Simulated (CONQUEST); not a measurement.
Crystal: BAs.

```xyz
4
Lattice="3.3778 0.0000 0.0000 0.0000 3.3778 0.0000 0.0000 0.0000 4.7770" Properties=species:S:1:pos:R:3 pbc="T T T"
As    1.6258    0.0001    3.5809
As    3.3147    1.6890    1.1924
B     1.6067    1.7321    2.3432
B     3.2956    0.0432    4.7317
```

The cell isn't the ideal one: atoms moved at random, drawn with an rms of 0.05 Å.

Base run:

| Quantity | Value |
| --- | --- |
| Program | CONQUEST 1.3 |
| Functional | PBE |
| Potentials or basis | PseudoDojo NC PBE, DZ, grid cutoff 120 Ha |
| k mesh | 8 × 8 × 6 |
| Occupations | fermi-dirac, width 0.05 eV |
| Spin | no spin polarisation |

Its results: band gap on the k mesh 1.05 eV; pressure 7.9 GPa; largest force 1.023 eV/Å.

Task: The run is repeated on the same cell with these changes: potentials or basis from PseudoDojo NC PBE, DZ, grid cutoff 120 Ha to PseudoDojo NC PBE, SZ, grid cutoff 120 Ha. What comes out?

Result: Band gap on the k mesh 2.40 eV; pressure 12.7 GPa; largest force 1.335 eV/Å.

Caveats: the atomic basis is small; the basis of atomic orbitals isn't converged, which shifts pressures, moduli and gaps.

A k mesh can miss the band edges.

Run times: of two timed runs behind this (PBE single point), the shorter needed 21 s of wall time and the longer 53 s, on one thread of Intel Xeon Platinum 8375C (Ice Lake). Launch command: `Conquest`. The hosts were shared with other jobs.
